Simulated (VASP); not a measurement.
# NiO2 (P-3m1) in VASP: equation of state, part 2 of 2

VASP 6.6.1.

### Step 5. Equation of state, PBE, collinear spin, ferromagnetic start, 10.65 Å³/atom (volume scaled by 1.02)

INCAR reads:

```
SYSTEM = NiO2
PREC = Accurate
ENCUT = 520
EDIFF = 1E-7
ISMEAR = -1
SIGMA = 0.05
LREAL = .False.
LASPH = .True.
NELM = 120
ALGO = Normal
ISIF = 2
LWAVE = .False.
LCHARG = .False.
ISPIN = 2
MAGMOM = 1 0 0
LORBIT = 11
LMAXMIX = 4
GGA = PE
NBANDS = 22
```

KPOINTS reads:

```
regular mesh
0
Gamma
  11 11 6
  0 0 0
```

POSCAR reads:

```
NiO2
1.0
    2.8173173844      0.0000000000      0.0000000000
   -1.4086586922      2.4398684255      0.0000000000
    0.0000000000      0.0000000000      4.6488584807
Ni O
1 2
Direct
    0.0000000000      0.0000000000      0.5000000000
    0.3333333333      0.6666666667      0.2939610000
    0.6666666667      0.3333333333      0.7060390000
```

Potentials or basis: VASP PAW PBE potentials, release 64 (Ni, O).

Started as:

```
> cat potpaw_PBE.64/Ni/POTCAR potpaw_PBE.64/O/POTCAR > POTCAR
> mpirun -np 1 vasp_std > vasp.out
```

OUTCAR:

```text
SYSTEM = NiO2
   PREC = Accurate
   ENCUT = 520
   EDIFF = 1E-7
   ISMEAR = -1
   LREAL = .False.
   LASPH = .True.
   NELM = 120
   ISIF = 2
   ISPIN = 2
   LORBIT = 11
   GGA = PE

 ion  position               nearest neighbor table
   1  0.000  0.000  0.500-   2 1.89   3 1.89   3 1.89   2 1.89   3 1.89   2 1.89
   2  0.333  0.667  0.294-   1 1.89   1 1.89   1 1.89
   3  0.667  0.333  0.706-   1 1.89   1 1.89   1 1.89

  LATTYP: Found a hexagonal cell.
 ALAT       =     2.8173173844
 C/A-ratio  =     1.6501010878

  Lattice vectors:

 A1 = (   2.8173173844,   0.0000000000,   0.0000000000)
 A2 = (  -1.4086586922,   2.4398684255,   0.0000000000)
 A3 = (   0.0000000000,   0.0000000000,   4.6488584807)

Analysis of symmetry for initial positions (statically):
=====================================================================
 Subroutine PRICEL returns:
 Original cell was already a primitive cell.

 Routine SETGRP: Setting up the symmetry group for a
 hexagonal supercell.

 Subroutine GETGRP returns: Found 12 space group operations
 (whereof 12 operations were pure point group operations)
 out of a pool of 24 trial point group operations.

The static configuration has the point symmetry D_3d.

Analysis of symmetry for dynamics (positions and initial velocities):
=====================================================================
 Subroutine PRICEL returns:
 Original cell was already a primitive cell.

 Routine SETGRP: Setting up the symmetry group for a
 hexagonal supercell.

 Subroutine GETGRP returns: Found 12 space group operations
 (whereof 12 operations were pure point group operations)
 out of a pool of 24 trial point group operations.

The dynamic configuration has the point symmetry D_3d.

Analysis of structural, dynamic, and magnetic symmetry:
=====================================================================
 Subroutine PRICEL returns:
 Original cell was already a primitive cell.

 Routine SETGRP: Setting up the symmetry group for a
[... 181 lines left out ...]
  free energy    TOTEN  =       -17.45591244 eV

  energy without entropy =      -17.45590708  energy(sigma->0) =      -17.45590976

 E-fermi :   2.9338     XC(G=0): -10.6852

 val. band max:        2.4457118085   @ k =   0.0909   0.0909   0.5000
 cond. band min:       3.3578258708   @ k =   0.2727   0.0000   0.3333
 fundamental gap:      0.9121140623
 Fermi energy:         2.9338354484

 spin component 1

 k-point     1 :       0.0000    0.0000    0.0000
  band No.  band energies     occupation
      1     -16.9046      1.00000
      2     -14.5932      1.00000
      3      -3.1194      1.00000
      4      -2.7923      1.00000
      5      -2.7923      1.00000
      6       0.3858      1.00000
[... 989 lines left out ...]
     21      26.2120      0.00000
     22      28.9023      0.00000

 [... further k-points ...]

 spin component 2

 k-point     1 :       0.0000    0.0000    0.0000
  band No.  band energies     occupation
      1     -16.9046      1.00000
      2     -14.5932      1.00000
      3      -3.1194      1.00000
      4      -2.7923      1.00000
      5      -2.7923      1.00000
      6       0.3857      1.00000
[... 989 lines left out ...]
     21      26.2120      0.00000
     22      28.9023      0.00000

 [... further k-points ...]

------------------------ aborting loop because EDIFF is reached ----------------------------------------

  FORCE on cell =-STRESS in cart. coord.  units (eV):
  Direction    XX          YY          ZZ          XY          YZ          ZX
  --------------------------------------------------------------------------------------
  -------------------------------------------------------------------------------------
  Total        0.0352939      0.0352939     -0.1819674      0.0000000      0.0000000     -0.0000000
  in kB        1.7695474      1.7695474     -9.1233754      0.0000000      0.0000000     -0.0000000
  external PRESSURE =      -1.8614269 kB  Pullay stress =       0.0000000 kB

 VOLUME and BASIS-vectors are now :
 -----------------------------------------------------------------------------
  energy-cutoff  :      520.00
  volume of cell :       31.96
      direct lattice vectors                 reciprocal lattice vectors
     2.817317384  0.000000000  0.000000000     0.354947584  0.204929083  0.000000000
    -1.408658692  2.439868425  0.000000000     0.000000000  0.409858167  0.000000000
     0.000000000  0.000000000  4.648858481     0.000000000  0.000000000  0.215106570

 POSITION                                       TOTAL-FORCE (eV/Angst)
 -----------------------------------------------------------------------------------
      0.00000      0.00000      2.32443        -0.000000      0.000000      0.000000
     -0.00000      1.62658      1.36658        -0.000000      0.000000      0.224209
      1.40866      0.81329      3.28228         0.000000      0.000000     -0.224209
 -----------------------------------------------------------------------------------
    total drift:                               -0.000000      0.000000      0.000000

  FREE ENERGIE OF THE ION-ELECTRON SYSTEM (eV)
  ---------------------------------------------------
  free  energy   TOTEN  =       -17.4559124369 eV

  energy  without entropy=      -17.4559070825  energy(sigma->0) =      -17.45590976

 total charge

# of ion       s       p       d       tot
------------------------------------------
    1        0.493   0.770   8.187   9.450
    2        1.594   3.312   0.000   4.905
    3        1.594   3.312   0.000   4.905
--------------------------------------------------
tot          3.680   7.393   8.187  19.260

 magnetization (x)

# of ion       s       p       d       tot
------------------------------------------
    1       -0.000  -0.000  -0.000  -0.000
    2       -0.000   0.000   0.000   0.000
    3       -0.000   0.000   0.000   0.000
--------------------------------------------------
tot         -0.000   0.000  -0.000   0.000
```

OSZICAR:

```text
N       E                     dE             d eps       ncg     rms          rms(c)
DAV:   1     0.157954784616E+03    0.15795E+03   -0.10964E+04  7520   0.117E+03
DAV:   2    -0.120664193352E+02   -0.17002E+03   -0.15528E+03  7880   0.289E+02
DAV:   3    -0.251174804262E+02   -0.13051E+02   -0.12832E+02  8802   0.853E+01
DAV:   4    -0.252634603625E+02   -0.14598E+00   -0.14593E+00  8118   0.919E+00
DAV:   5    -0.252655150866E+02   -0.20547E-02   -0.20547E-02  8878   0.113E+00    0.282E+01
DAV:   6    -0.325300867933E+02   -0.72646E+01   -0.34121E+01  9072   0.140E+02    0.488E+01
DAV:   7    -0.175008903244E+02    0.15029E+02   -0.16111E+01  8648   0.871E+01    0.678E+00
DAV:   8    -0.174899404330E+02    0.10950E-01   -0.20228E+00 10196   0.223E+01    0.361E+00
DAV:   9    -0.175503778130E+02   -0.60437E-01   -0.42103E-01  9792   0.181E+01    0.301E+00
DAV:  10    -0.174585557747E+02    0.91822E-01   -0.10768E-01  8472   0.908E+00    0.610E-01
DAV:  11    -0.174562899054E+02    0.22659E-02   -0.20250E-02 10330   0.323E+00    0.320E-01
DAV:  12    -0.174558907639E+02    0.39914E-03   -0.50891E-03  8610   0.120E+00    0.669E-02
DAV:  13    -0.174559123387E+02   -0.21575E-04   -0.41365E-04  8778   0.156E-01    0.362E-02
DAV:  14    -0.174559117935E+02    0.54518E-06   -0.27022E-05  8972   0.682E-02    0.873E-03
DAV:  15    -0.174559127556E+02   -0.96204E-06   -0.26317E-06  8558   0.190E-02    0.444E-03
DAV:  16    -0.174559125905E+02    0.16507E-06   -0.34375E-07  8532   0.926E-03    0.207E-03
DAV:  17    -0.174559124531E+02    0.13746E-06   -0.11581E-07  7132   0.730E-03    0.860E-04
DAV:  18    -0.174559124369E+02    0.16126E-07   -0.42313E-08  5784   0.242E-03
   1 F= -.17455912E+02 E0= -.17455910E+02  d E =-.535446E-05  mag=     0.0000
```

stdout:

```text
POSCAR found type information on POSCAR NiO
 POSCAR found :  2 types and       3 ions
 scaLAPACK will be used
 LDA part: xc-table for (Slater+PW92), standard interpolation
 POSCAR, INCAR and KPOINTS ok, starting setup
 FFT: planning ... GRIDC
 FFT: planning ... GRID_SOFT
 FFT: planning ... GRID
 WAVECAR not read
 entering main loop
```

Wall time 94 s (1 thread of Intel Xeon Platinum 8488C (Sapphire Rapids), shared host); peak memory 0.22 GiB.

Results:

| Item | Value |
| --- | --- |
| Free energy | -17.4559 eV |
| Pressure | -0.2 GPa |
| Largest force | 0.224 eV/Å |
| Band gap on the k mesh | 0.91 eV, indirect (least direct gap 1.15 eV) |
| Net moment | 0.00 μB per cell |
| Valence electrons inside the program's atomic spheres | Ni 9.45; O 4.91 |

Caveat: an odd mesh through Γ misses points on the zone boundary, where band edges often lie.

### Step 6. Equation of state, PBE, collinear spin, ferromagnetic start, 10.86 Å³/atom (volume scaled by 1.04)

INCAR reads:

```
PREC = Accurate ; ENCUT = 520
EDIFF = 1E-7 ; ISMEAR = -1
SIGMA = 0.05 ; LREAL = F
LASPH = T ; NELM = 150
ALGO = Normal ; ISIF = 2
LWAVE = F ; LCHARG = F
ISPIN = 2 ; MAGMOM = 1 0 0
LORBIT = 11 ; LMAXMIX = 4
GGA = PE ; NBANDS = 22
```

KPOINTS reads:

```
Automatic mesh
0
Gamma
  11 11 6
```

POSCAR reads:

```
NiO2
1.0
    2.8356121658      0.0000000000      0.0000000000
   -1.4178060829      2.4557121709      0.0000000000
    0.0000000000      0.0000000000      4.6790467194
Ni O
1 2
Direct
    0.0000000000      0.0000000000      0.5000000000
    0.3333333333      0.6666666667      0.2939610000
    0.6666666667      0.3333333333      0.7060390000
```

Potentials or basis: VASP PAW PBE potentials, release 64 (Ni, O).

Started as:

```
> cat potpaw_PBE.64/Ni/POTCAR potpaw_PBE.64/O/POTCAR > POTCAR
> mpirun -np 1 vasp_std > vasp.out
```

Run time: 96 s. Hardware: 1 thread of Intel Xeon Platinum 8488C (Sapphire Rapids), shared host; peak memory 0.23 GiB.

It converged, with:

```yaml
Free_energy: -17.4493 eV
Pressure: -3.6 GPa
Largest_force: 0.460 eV/Å
Band_gap_on_the_k_mesh: 0.89 eV, indirect (least direct gap 1.12 eV)
Net_moment: 0.00 μB per cell
Valence_electrons_inside_the_program's_atomic_spheres: Ni 9.39; O 4.89
```

Caveat: an odd mesh through Γ misses points on the zone boundary, where band edges often lie.

### Step 7. Equation of state, PBE, collinear spin, ferromagnetic start, 11.07 Å³/atom (volume scaled by 1.06)

INCAR reads:

```
ALGO = Normal ; EDIFF = 1E-7
ENCUT = 520 ; GGA = PE
ISIF = 2 ; ISMEAR = -1
ISPIN = 2 ; LASPH = True
LCHARG = False ; LMAXMIX = 4
LORBIT = 11 ; LREAL = False
LWAVE = False ; MAGMOM = 1 0 0
NBANDS = 22 ; NELM = 120
PREC = Accurate ; SIGMA = 0.05
```

KPOINTS reads:

```
k-points
0
Gamma
  11 11 6
```

POSCAR reads:

```
NiO2
1.0
    2.8536738767      0.0000000000      0.0000000000
   -1.4268369384      2.4713540714      0.0000000000
    0.0000000000      0.0000000000      4.7088503682
Ni O
1 2
Direct
    0.0000000000      0.0000000000      0.5000000000
    0.3333333333      0.6666666667      0.2939610000
    0.6666666667      0.3333333333      0.7060390000
```

Started as:

```
> cat potpaw_PBE.64/Ni/POTCAR potpaw_PBE.64/O/POTCAR > POTCAR
> mpirun -np 1 vasp_std > vasp.out
```

Run time: 81 s. Hardware: 1 thread of Intel Xeon Platinum 8488C (Sapphire Rapids), shared host; peak memory 0.22 GiB.

Results (log left out):

* Free energy: -17.4304 eV
* Pressure: -6.4 GPa
* Largest force: 0.677 eV/Å
* Band gap on the k mesh: 0.87 eV, indirect (least direct gap 1.10 eV)
* Net moment: 0.00 μB per cell
* Valence electrons inside the program's atomic spheres: Ni 9.34; O 4.88

Caveat: an odd mesh through Γ misses points on the zone boundary, where band edges often lie.

### Step 8. Equation of state, PBE, collinear spin, ferromagnetic start

Potentials or basis: VASP PAW PBE potentials, release 64 (Ni, O).

No new run: the results of the series are fitted here.

Results:

```yaml
Equilibrium_volume: 10.65 Å³/atom
Bulk_modulus_at_fixed_shape_and_positions: 181 GPa
Pressure_derivative_of_the_bulk_modulus: 4.6
```

Energy against volume, from the lowest point:
```tsv
volume (Å³/atom)	energy (meV/atom)
9.816	43.40
10.025	23.53
10.234	10.11
10.443	2.47
10.652	0.00
10.861	2.19
11.070	8.51
```

Caveat: the cell was scaled at fixed shape and fractional positions, which overstates the stiffness of a crystal with free parameters, most of all of layers and chains.
